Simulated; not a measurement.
# RbCl: convergence with smearing width

Input of the first run (smearing width 0.3 eV); the others differ in this setting and in those tied to it:

Contents of input.yaml:

```yaml
crystal:
  lattice:
    - [3.93597051, 0.0, 0.0]
    - [0.0, 3.93597051, 0.0]
    - [0.0, 0.0, 3.93597051]
  atoms:
    - { symbol: Rb, position: [0.0, 0.0, 0.0] }
    - { symbol: Cl, position: [0.5, 0.5, 0.5] }
hamiltonian:
  xc: pbesol
  pseudopotentials: { kind: paw_fr }
magnetization:
  noncollinear: true
  spin_orbit: true
kpoints:
  mp_grid: { grid: [6, 6, 6] }
scf:
  occupations: { method: fermi_dirac, width: 0.3 }
output:
  forces: true
  stress: true
  eigenvalues: true
```

Potentials or basis: built-in PAW.

Command:

```console
$ dft run input.yaml --threads 2 --pin off --max-ram 5632MiB --backend cpu --events-out ev --progress --plain --runs-dir out
```

Measurements of this composition are mostly on another form, of space group No. 225.

Hardware: 2 threads of Intel(R) Xeon(R) Processor @ 2.50GHz (Skylake/Cascade Lake), on a shared host.

```csv
smearing width,"energy less the tightest run, at zero smearing (meV/atom)",SCF cycles,CPU time (s),peak memory (GiB)
0.3 eV,0.08,7,7.7,0.42
0.2 eV,0.00,7,8.4,0.42
0.15 eV,0.00,7,7.5,0.42
0.1 eV,0.00,7,7.8,0.42
0.05 eV,0.00,7,7.4,0.42
0.025 eV,0.00,7,7.8,0.42
0.01 eV,0.00,7,7.8,0.42
0.005 eV,0.00,7,8.2,0.42
```

Against the tightest run, the energy stays within 1 meV/atom from 0.3 eV on. The tightest run that finished is the yardstick and may itself not be fully converged.
